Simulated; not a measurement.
**CsI: what symmetry allows forces and stress to be**

```xyz
4
Lattice="5.8248 0.0000 0.0390 0.0000 8.1374 0.0000 0.0387 0.0000 5.7853" Properties=species:S:1:pos:R:3 pbc="T T T"
Cs   -0.0966    0.0000    1.3798
Cs    2.7824    4.0687    4.2901
I     0.1796    4.0687    1.6282
I     3.0369    0.0000    4.3113
```

Level of theory: DFT PBE, scalar-relativistic, plane waves, PAW.

Cutoff 420 eV; k points 4×4×4 on the computed 4-atom cell (Γ-centred); Gaussian smearing, width 0.02 eV; no spin polarisation.

This distorted cell has space group Pm, with 2 operations.

**Question.** Without a calculation: in which directions can each atom feel a force?

**Answer.** A force must be left unchanged by every operation that keeps its atom in place, so it lies in the space that those operations leave fixed. Atoms that the group maps onto each other feel forces of one size.
| atom | site symmetry | operations at the site | equivalent to atom | allowed force (Cartesian) |
| --- | --- | --- | --- | --- |
| Cs1 | m | 2 | 1 | in the plane normal to (0.00, 1.00, 0.00) |
| Cs2 | m | 2 | 2 | in the plane normal to (0.00, 1.00, 0.00) |
| I3 | m | 2 | 3 | in the plane normal to (0.00, 1.00, 0.00) |
| I4 | m | 2 | 4 | in the plane normal to (0.00, 1.00, 0.00) |

That leaves 8 independent force components of 12, tied by 2 conditions that the forces sum to zero, so 6 remain. A relaxation in this cell that keeps the symmetry moves the atoms in these directions alone.

**Question.** And the stress tensor?

**Answer.** It must be invariant under the point group, which leaves 4 independent components: yz, xy vanish.

**Question.** Do the computed values obey this?

**Answer.** Yes. Forces (eV/Å):
```
Cs1  0.063  0.000  0.012
Cs2  0.131  0.000  0.096
I3  -0.134  0.000 -0.124
I4  -0.060  0.000  0.017
```

Stress (GPa, compression positive, xx yy zz yz xz xy): -0.58 -0.71 -0.53 0.00 0.13 0.00. The program imposes the same operations on density, forces and stress, so this confirms the analysis and is no independent test of the calculation.

This rock-salt form isn't the usual stable structure of the compound.

Timing: the PBE single point behind this (4 atoms in its input) needed 22 s (wall time) on one thread (processor not recorded). Launch command: `dft run input.yaml --threads 1 --pin off --max-ram 1331MiB --backend cpu --events-out ev --progress --plain --runs-dir out`. The program was a development build.
